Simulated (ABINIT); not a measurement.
Runs of ABINIT 10.8.3 (patched build) on ZrS. The structure is cubic, space group Fm-3m (No. 225). Conventional cell: a = 5.250 Å, b = 5.250 Å, c = 5.250 Å, α = 90.00°, β = 90.00°, γ = 90.00°. Zr (site symmetry m-3m) is surrounded by 6 S at 2.62 Å. Around S (site symmetry m-3m) lie 6 Zr at 2.62 Å. 

```csv
task,level,potentials or basis,k mesh,cutoff (eV),fine-grid cutoff,gap on the mesh (eV),pressure (GPa),V0 of scaled cells (Å³/atom),B0 (GPa)
single point,PBEsol,JTH PAW PBE v2.0,7 × 7 × 7,544,1088.46 eV,none,-6.6,-,-
band structure,revPBE,JTH PAW PBE v2.0,9 × 9 × 9,544,1088.46 eV,none,-0.2,-,-
single point,LDA,JTH PAW LDA v2.0,7 × 7 × 7,544,1088.46 eV,none,-9.2,-,-
band structure,PW91,JTH PAW PBE v2.0,9 × 9 × 9,544,1088.46 eV,none,-1.7,-,-
equation of state,WC,JTH PAW PBE v2.0,9 × 9 × 9,544,1088.46 eV,-,-,17.32,147
band structure,WC,JTH PAW PBE v2.0,9 × 9 × 9,544,1088.46 eV,none,(b),-,-
band structure,AM05,JTH PAW PBE v2.0,9 × 9 × 9,544,1088.46 eV,none,(d),-,-
band structure,PBEsol,PseudoDojo NC SR PBEsol v0.4 stringent,9 × 9 × 9,898,-,none,-6.4,-,-
equation of state,BLYP+D3(BJ),JTH PAW PBE v2.0,9 × 9 × 9,544,1088.46 eV,-,-,(a),140
single point,r2SCAN,JTH PAW PBE v2.0,7 × 7 × 7,653,1251.72 eV,none,(c),-,-
equation of state,BP86+D2,JTH PAW PBE v2.0,9 × 9 × 9,544,1088.46 eV,-,-,17.07,159
```

Alike in all rows: no spin polarisation; cell as given; smearing fermi-dirac 0.05 eV.

**Question.** Fill in the values left out.

**Answer.** (a) 17.39; (b) -6.0; (c) -2.0; (d) -7.1.

Caveats: the PAW data sets were made with another functional, which shifts forces and pressure a little (some runs); pressures at fixed basis lie under the slope of the energies (some runs).

A k mesh can miss the band edges, and the runs leave out spin-orbit coupling on Zr.

A gap of «none» marks a metal or a gap under the smearing width.

Runs at the PBE level aren't shown here.

Cost: 11 timed runs behind this (inputs of 2 atoms) took 6.9 s to 2 min of wall time each (median 43 s), on one thread of Arm Neoverse V2. For example: LDA single point, 6.9 s; WC band structure, 35 s; r2SCAN single point, 38 s; PW91 band structure, 53 s; BP86+D2 equation of state, 94 s; PBEsol band structure, 2 min. Launch command: `abinit run.abi > log 2>&1`. This isn't a like-for-like benchmark. The hosts were shared, so the times are rough.
